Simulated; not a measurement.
Mo: two-dimensional strain map

Level of theory: DFT PBE, scalar-relativistic, plane waves, PAW. Cutoff 420 eV, Γ-centred 22×22×22 k-points, Gaussian smearing of 0.15 eV. No spin polarisation. Energies are free energies at this smearing, counted from the undisturbed cell; pressure is positive in compression.

The undisturbed cell (as given, not relaxed at this level; it stands at 4.8 GPa):

```xyz
1
Lattice="-1.5710 1.5710 1.5710 1.5710 -1.5710 1.5710 1.5710 1.5710 -1.5710" Properties=species:S:1:pos:R:3 pbc="T T T"
Mo    0.0000    0.0000    0.0000
```

The cell is strained by p along both x and y and by q along z, fractional coordinates fixed. Points are written (p, q).

p was sampled at -0.080, -0.040, 0.000, 0.040, 0.080 and q at -0.080, -0.040, 0.000, 0.040, 0.080.

Question: Where on the computed points is the energy highest, and how high?

Answer: At (-0.080, -0.080): 1106.1 meV/atom.

Question: Away from (0, 0), which computed point is lowest?

Answer: (0.000, 0.040): 15.8 meV/atom.

The map, in meV/atom:

| p \ q | -0.080 | -0.040 | 0.000 | 0.040 | 0.080 |
| --- | --- | --- | --- | --- | --- |
| -0.080 | 1106.1 | 781.7 | 573.1 | 451.5 | 390.6 |
| -0.040 | 505.8 | 273.7 | 150.0 | 108.6 | 128.1 |
| 0.000 | 214.4 | 59.5 | 0.0 | 15.8 | 89.1 |
| 0.040 | 150.2 | 62.3 | 54.5 | 113.5 | 224.5 |
| 0.080 | 241.5 | 220.3 | 257.3 | 349.9 | 487.8 |

Cost: 25 of the runs behind this (PBE single point) needed 1.7 to 25 s of wall time each (median 15 s), on one thread of AMD EPYC 9R45 (Zen 5) or Intel Xeon at 2.5 GHz (Skylake/Cascade Lake). Launch command: `dft run input.yaml --threads 1 --pin off --max-ram 2560MiB --backend cpu --events-out ev --progress --plain --runs-dir out`. The hosts were shared, so the times are rough. The program was a development build.
